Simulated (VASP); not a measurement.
**ZrO2: single point with LDA**

ZrO2:

```
CELL_PARAMETERS angstrom
0.99122 3.11525 3.11525
3.11525 0.99122 3.11525
3.11525 3.11525 0.99122
ATOMIC_POSITIONS crystal
Zr 0.00000 0.00000 0.00000
O 0.25000 0.25000 0.25000
O 0.75000 0.75000 0.75000
```

Measurements of this composition are mostly on another form, of space group No. 14.

```json
{
  "Program": "VASP 6.6.1",
  "Task": "single point",
  "Functional": "LDA",
  "Potentials or basis": "VASP PAW LDA potentials, release 64 (Zr_sv, O)",
  "Cutoff": "520 eV",
  "k mesh": "8 × 8 × 8",
  "Occupations": "gaussian, width 0.05 eV",
  "Spin": "no spin polarisation",
  "Dipole correction": "no",
  "Further INCAR settings": "ALGO = Fast; EDIFF = 1e-06; NBANDS = 19"
}
```

```yaml
Pressure: 38.7 GPa
Largest_force: 0.103 eV/Å
Band_gap_on_the_k_mesh: 3.26 eV, indirect (least direct gap 3.78 eV)
```

Forces on the atoms (eV/Å):
```
Zr   0.000  0.000  0.000
O   -0.060 -0.060 -0.060
O    0.060  0.060  0.060
```

Stress tensor (GPa, compression positive):
```
 38.70 -15.30 -15.30
-15.30  38.70 -15.30
-15.30 -15.30  38.70
```

Levels at points of the mesh, in eV from the valence-band top:
```csv
k point,band 9,band 10,band 11,band 12,band 13,band 14,band 15,band 16
"(0.00, 0.00, 0.00)",-4.10,-0.46,-0.46,0.00,4.64,4.64,7.22,7.82
"(0.50, 0.00, 0.00)",-3.31,-2.15,-0.64,-0.54,4.67,6.92,7.53,10.77
"(0.50, 0.50, 0.00)",-2.18,-1.35,-1.11,-0.52,3.26,7.01,7.55,10.96
"(0.50, 0.50, 0.50)",-3.02,-2.63,-0.73,-0.73,4.79,4.79,5.93,10.32
```

It took 2.2 min on 1 thread of Intel(R) Xeon(R) Platinum 8375C CPU @ 2.90GHz (Ice Lake), with other jobs on the host, peak memory 0.2 GiB.

Caveat: the pressure on the cell as given is tens of GPa. A k mesh can miss the band edges.
